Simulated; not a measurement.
**GdS (Fm-3m): majority and minority states**

Geometry: a structure from the Materials Project; nothing is relaxed.

Settings: LDA, 12×12×12 k mesh, Fermi–Dirac smearing of 0.05 eV. LAPW is all-electron LAPW. Site moments are integrated in spheres about the atoms.

The input and its command:

```yaml
crystal:
  lattice:
    - [0.0, 2.7955983963, 2.7955983963]
    - [2.7955983963, 0.0, 2.7955983963]
    - [2.7955983963, 2.7955983963, 0.0]
  atoms:
    - { symbol: Gd, position: [0.0, 0.0, 0.0], spin: 6.7 }
    - { symbol: S, position: [0.5, 0.5, 0.5] }
magnetization:
  spin_polarized: true
kpoints:
  mp_grid: { grid: [12, 12, 12] }
scf:
  occupations: { method: fermi_dirac, width: 0.05 }
hamiltonian:
  xc: lda
  pseudopotentials: { kind: all_electron, lapw: { basis_error: 0.001 } }
output:
  forces: true
  stress: true
  eigenvalues: false
  populations: true
  dos: { projected: true, de: 0.1, e_range: [-8, 5] }
```

Command: `dft run input.yaml --threads 1 --pin off --max-ram 3072MiB --backend cpu --events-out ev --progress --plain --runs-dir out`

Give the density of states by spin, smoothed by a Gaussian of 0.15 eV.


```json
{"E − E_F (eV)": "-7.00", "majority (states/eV/cell)": "0.00", "minority (states/eV/cell)": "0.00"}
{"E − E_F (eV)": "-6.60", "majority (states/eV/cell)": "0.09", "minority (states/eV/cell)": "0.02"}
{"E − E_F (eV)": "-6.20", "majority (states/eV/cell)": "0.49", "minority (states/eV/cell)": "0.26"}
{"E − E_F (eV)": "-5.80", "majority (states/eV/cell)": "0.91", "minority (states/eV/cell)": "0.72"}
{"E − E_F (eV)": "-5.40", "majority (states/eV/cell)": "0.70", "minority (states/eV/cell)": "0.80"}
{"E − E_F (eV)": "-5.00", "majority (states/eV/cell)": "2.70", "minority (states/eV/cell)": "0.58"}
{"E − E_F (eV)": "-4.60", "majority (states/eV/cell)": "3.97", "minority (states/eV/cell)": "2.34"}
{"E − E_F (eV)": "-4.20", "majority (states/eV/cell)": "12.76", "minority (states/eV/cell)": "1.74"}
{"E − E_F (eV)": "-3.80", "majority (states/eV/cell)": "1.95", "minority (states/eV/cell)": "0.92"}
{"E − E_F (eV)": "-3.40", "majority (states/eV/cell)": "0.90", "minority (states/eV/cell)": "0.15"}
{"E − E_F (eV)": "-3.00", "majority (states/eV/cell)": "0.27", "minority (states/eV/cell)": "0.00"}
{"E − E_F (eV)": "-2.60", "majority (states/eV/cell)": "0.04", "minority (states/eV/cell)": "0.00"}
{"E − E_F (eV)": "-2.20", "majority (states/eV/cell)": "0.00", "minority (states/eV/cell)": "0.00"}
{"E − E_F (eV)": "-1.80", "majority (states/eV/cell)": "0.05", "minority (states/eV/cell)": "0.01"}
{"E − E_F (eV)": "-1.40", "majority (states/eV/cell)": "0.11", "minority (states/eV/cell)": "0.10"}
{"E − E_F (eV)": "-1.00", "majority (states/eV/cell)": "0.18", "minority (states/eV/cell)": "0.20"}
{"E − E_F (eV)": "-0.60", "majority (states/eV/cell)": "0.24", "minority (states/eV/cell)": "0.36"}
{"E − E_F (eV)": "-0.20", "majority (states/eV/cell)": "0.33", "minority (states/eV/cell)": "0.93"}
{"E − E_F (eV)": "0.20", "majority (states/eV/cell)": "0.44", "minority (states/eV/cell)": "4.27"}
{"E − E_F (eV)": "0.60", "majority (states/eV/cell)": "0.50", "minority (states/eV/cell)": "11.56"}
{"E − E_F (eV)": "1.00", "majority (states/eV/cell)": "0.59", "minority (states/eV/cell)": "1.14"}
{"E − E_F (eV)": "1.40", "majority (states/eV/cell)": "0.66", "minority (states/eV/cell)": "0.74"}
{"E − E_F (eV)": "1.80", "majority (states/eV/cell)": "0.77", "minority (states/eV/cell)": "0.77"}
{"E − E_F (eV)": "2.20", "majority (states/eV/cell)": "1.08", "minority (states/eV/cell)": "0.76"}
{"E − E_F (eV)": "2.60", "majority (states/eV/cell)": "1.25", "minority (states/eV/cell)": "0.86"}
{"E − E_F (eV)": "3.00", "majority (states/eV/cell)": "1.52", "minority (states/eV/cell)": "1.11"}
{"E − E_F (eV)": "3.40", "majority (states/eV/cell)": "1.42", "minority (states/eV/cell)": "1.28"}
```
Site moments (μB): Gd1 6.79, S2 -0.03. Cell moment 6.77 μB.

Löwdin populations of d and f shells (filled inner shells left out):

| shell | up | down |
| --- | --- | --- |
| Gd1 5d | 1.12 | 1.04 |
| Gd1 4f | 6.99 | 0.26 |

Without U a semilocal functional puts the f levels too near the Fermi level, which can change moments and the order of magnetic states; site and cell moments are spin moments. Spin–orbit coupling is left out although heavy atoms are present. With open f shells a run can end in a state that isn't the lowest. The magnetic state is the one that this cell and start allow. It needn't be the compound's measured order, which may need a larger cell or be absent.

Cost: the run behind this (2 atoms in its input) took 49 s of wall time on one thread of Arm Neoverse V1, with a peak memory of 0.56 GiB. The host was shared with other jobs. The program was a development build.
